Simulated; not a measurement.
Runs of the program on Sn. It takes space group I4_1/amd (No. 141, tetragonal). The conventional cell has a = 5.880 Å, b = 5.880 Å, c = 3.199 Å, α = 90.00°, β = 90.00°, γ = 90.00°. Sn (site symmetry -4m2) has 6 Sn at 3.05 to 3.20 Å as nearest neighbours.

```csv
task,level,cell,k mesh,cutoff (eV),smearing,gap on the mesh (eV),pressure (GPa),relaxed volume (Å³/atom)
band structure,LDA,as given,9 × 9 × 9,208,fermi-dirac 0.05 eV,-,-2.8,-
relaxation of cell and atoms,RPBE+D3(BJ),relaxed,9 × 9 × 9,-,fermi-dirac 0.05 eV,-,0.0,21.89
relaxation of cell and atoms,revPBE+D3(BJ),relaxed,9 × 9 × 9,-,fermi-dirac 0.05 eV,-,0.0,26.80
phonons,PBEsol,as given,7 × 7 × 7,224,fermi-dirac 0.05 eV,none,-,-
relaxation of cell and atoms,BLYP+D4,relaxed,9 × 9 × 9,-,fermi-dirac 0.05 eV,-,0.0,28.41
relaxation of cell and atoms,BLYP+D3(BJ),relaxed,9 × 9 × 9,-,fermi-dirac 0.05 eV,-,0.0,(b)
relaxation of cell and atoms,revPBE,relaxed,9 × 9 × 9,-,fermi-dirac 0.05 eV,-,0.0,(a)
elastic constants,PBEsol,as given,7 × 7 × 7,224,fermi-dirac 0.05 eV,none,-1.6,-
band structure,revPBE,as given,9 × 9 × 9,207,fermi-dirac 0.05 eV,-,2.5,-
single point,RPBE,as given,9 × 9 × 9,207,gaussian 0.1 eV,none,2.9,-
```

Alike in all rows: potentials or basis all-electron LAPW, scalar-relativistic; no spin polarisation; basis error allowed 0.001 eV/atom.

**Question.** Estimate the missing entries.

**Answer.** (a) 29.04; (b) 27.91.

Caveats: spin-orbit coupling is left out, which moves the levels of the heavy elements (some runs); the k mesh is thin for a metal, which can move the energy by tens of meV per atom (some runs); a metal's response needs a denser mesh (some runs); the volume moved by over 15 % (some runs); elastic constants of metals need much finer meshes, so these are rough (some runs).

A k mesh can miss the band edges, and the runs leave out spin-orbit coupling on Sn.

A gap of «none» marks a metal or a gap under the smearing width.

Runs at the PBE level aren't shown here.

Time and hardware: 10 timed runs behind this took 14 to 94 s of wall time each (median 52 s), on one thread of various Arm Neoverse and Intel Xeon processors. Among them: LDA band structure (2 atoms), 14 s; BLYP+D4 cell relaxation (2 atoms), 31 s; PBEsol phonon run, 51 s; RPBE+D3(BJ) cell relaxation (2 atoms), 52 s; BLYP+D3(BJ) cell relaxation (2 atoms), 74 s; revPBE cell relaxation (2 atoms), 94 s. This isn't a like-for-like benchmark. The hosts were shared, so the times are rough. The program was a development build.
